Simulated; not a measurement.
Working through a conversion between chain and input file of YSiNi, space group Pnma

Computed with the DFT code, driven from Python.

At the Python prompt:
```pycon
>>> import dft as az
>>> KMESH = (3, 5, 3)
>>> FILLING = "cold"
>>> WIDTH_EV = 0.05
>>> xtal = (
...     az.Lattice.from_parameters(6.864441, 4.142933, 7.159433, alpha=90.0, beta=90.0, gamma=90.0)
...     .atom("Y", (0.49141, 0.25, 0.20227))
...     .atom("Y", (0.50859, 0.75, 0.79773))
...     .atom("Y", (0.99141, 0.25, 0.29773))
...     .atom("Y", (0.00859, 0.75, 0.70227))
...     .atom("Si", (0.80771, 0.25, 0.91178))
...     .atom("Si", (0.19229, 0.75, 0.08822))
...     .atom("Si", (0.30771, 0.25, 0.58822))
...     .atom("Si", (0.69229, 0.75, 0.41178))
...     .atom("Ni", (0.81602, 0.75, 0.08001), moment=1.0)
...     .atom("Ni", (0.18398, 0.25, 0.91999), moment=-1.0)
...     .atom("Ni", (0.31602, 0.75, 0.41999), moment=1.0)
...     .atom("Ni", (0.68398, 0.25, 0.58001), moment=-1.0)
... )
>>> base = (
...     xtal.calculation()
...     .kpoints(mesh=KMESH)
...     .pseudopotentials("paw")
...     .functional(az.Functional.PBESOL)
...     .spin("collinear")
...     .occupations(FILLING, width=WIDTH_EV)
...     .phonons("fd", supercell=2, temperatures=(0, 800, 100))
... )
>>> print(base.to_yaml(atoms="all"))
crystal:
  lattice:
    - [6.864441, 0.0, 0.0]
    - [2.536814818765971e-16, 4.142933, 0.0]
    - [4.3838883535799664e-16, 4.3838883535799664e-16, 7.159432999999999]
  atoms:
    - { symbol: "Y", position: [0.49141, 0.25, 0.20227] }
    - { symbol: "Y", position: [0.50859, 0.75, 0.79773] }
    - { symbol: "Y", position: [0.99141, 0.25, 0.29773] }
    - { symbol: "Y", position: [0.00859, 0.75, 0.70227] }
    - { symbol: Si, position: [0.80771, 0.25, 0.91178] }
    - { symbol: Si, position: [0.19229, 0.75, 0.08822] }
    - { symbol: Si, position: [0.30771, 0.25, 0.58822] }
    - { symbol: Si, position: [0.69229, 0.75, 0.41178] }
    - { symbol: Ni, position: [0.81602, 0.75, 0.08001], spin: 1.0 }
    - { symbol: Ni, position: [0.18398, 0.25, 0.91999], spin: -1.0 }
    - { symbol: Ni, position: [0.31602, 0.75, 0.41999], spin: 1.0 }
    - { symbol: Ni, position: [0.68398, 0.25, 0.58001], spin: -1.0 }
kpoints:
  mp_grid:
    grid: [3, 5, 3]
hamiltonian:
  xc: pbesol
  pseudopotentials:
    kind: paw
magnetization:
  spin_polarized: true
scf:
  occupations:
    method: cold
    width: 0.05
phonons:
  method: fd
  supercell: [2, 2, 2]
  temperatures:
    t_min: 0.0
    t_max: 800.0
    t_step: 100.0
```

The input is only written out: it wasn't run, and its settings aren't tested. The structure comes from a database and needn't be a stable phase.

Cost: the run behind this (12 atoms in its input) took 0.5 s of wall time on one thread of Arm Neoverse N1. The host was shared, so the time is rough. The program was a development build.
